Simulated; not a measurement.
**Mg on a Ga site in GaP**

These are results of DFT LDA, scalar-relativistic, plane waves, PAW, not measurements. Settings: 420 eV cutoff, 2×2×2 k-mesh, shifted by half a step, Gaussian smearing of 0.01 eV, collinear spin in charge 0 alone.

Host crystal, relaxed:

```
Ga P
1.0
     0.00000    2.69566    2.69566
     2.69566    0.00000    2.69566
     2.69566    2.69566    0.00000
Ga P
1 1
Cartesian
  0.0000 0.0000 0.0000
  4.0435 4.0435 4.0435
```

Supercell of 32 atoms, rows in host cell vectors: -1 -1 3; -1 -1 -1; 3 -1 -1. Atoms relax at the host's cell from a start displaced at random by 0.06 Å near the defect, so other minima may exist. The cell is small, so energies carry finite-size errors of tenths of an eV. The host's Kohn–Sham gap is 1.38 eV.

Defect: Mg on a Ga site at (0.000, 0.000, 0.000) of the host cell, charge -1.

Give the relaxed supercell.

```
Mg Ga P
1.0
     5.39131    5.39131   -5.39131
    -5.39131   -5.39131   -5.39131
    -5.39131    5.39131    5.39131
Mg Ga P
1 15 16
Direct
  0.24950 0.99926 0.74881
  0.50303 0.75061 0.74899
  0.74963 0.49941 0.74891
  0.74961 0.99938 0.24891
  0.00080 0.99947 0.00232
  0.24966 0.75061 0.00236
  0.49855 0.50164 0.99784
  0.75187 0.24836 0.99787
  0.00080 0.25282 0.74897
  0.50301 0.99949 0.50012
  0.74738 0.74614 0.49564
  0.99633 0.74614 0.24672
  0.24961 0.49941 0.24893
  0.49855 0.24835 0.25118
  0.99631 0.49719 0.49562
  0.24966 0.25285 0.50014
  0.24967 0.99947 0.00925
  0.50028 0.75191 0.99961
  0.74783 0.49763 0.99644
  0.75149 0.99948 0.49830
  0.99900 0.99949 0.25083
  0.24967 0.74879 0.25085
  0.49713 0.49762 0.24713
  0.74781 0.24689 0.24712
  0.00213 0.25010 0.99961
  0.50994 0.99947 0.74898
  0.75151 0.74878 0.74899
  0.98921 0.73902 0.48853
  0.24967 0.50133 0.49831
  0.50028 0.25011 0.50144
  0.99900 0.50132 0.74899
  0.24966 0.25968 0.74898
```
Around the defect: 4 P at 2.43 Å. The run ended with a moment of 0.00 μB (no spin polarisation).

Cost: 3 runs of about 47 core-minutes in all, on Arm Neoverse N1 (shared hosts).